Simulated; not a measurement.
## YMg (Pm-3m): electronic heat capacity and spin susceptibility from the density of states

Computed with DFT PBE, scalar-relativistic, plane waves, PAW.

Settings: cutoff 420 eV, Γ-centred mesh 12×12×12 on the computed 2-atom cell, Gaussian smearing of 0.10 eV; no spin polarisation.

Relaxed cell: Pm-3m, a = 3.803 Å, b = 3.803 Å, c = 3.803 Å, α = 90.00°, β = 90.00°, γ = 90.00°, 2 atoms in the primitive cell. Whether it is the stable form of this composition wasn't checked.

The density of states at the Fermi level is 3.128 states/eV in the cell of 2 atoms (1 formula unit; both spins, tetrahedra on a 18×18×18 mesh).

Question: What Sommerfeld coefficient and Pauli susceptibility does this give?

Answer: Per formula unit N(E_F) = 3.128 states/eV. γ = (π²/3) k_B² N(E_F) N_A = 2.357 mJ/(mol K²) per state/eV, so γ = 7.4 mJ/(mol K²), a mole of formula units. χ_P = μ_B² N(E_F) N_A = 3.23×10⁻⁵ emu/mol per state/eV gives 10.1×10⁻⁵ emu/mol. This is the bare band result: a measured γ of the same phase is as a rule larger by a factor 1 + λ from phonons and spin fluctuations, the spin part of χ is larger by the Stoner factor, and a measured χ also holds orbital and core terms. N(E_F) at one energy is sensitive to the mesh where the density of states has sharp peaks.

Cost: 1 run of about 0.3 core-minutes, on Arm Neoverse V1 (shared hosts).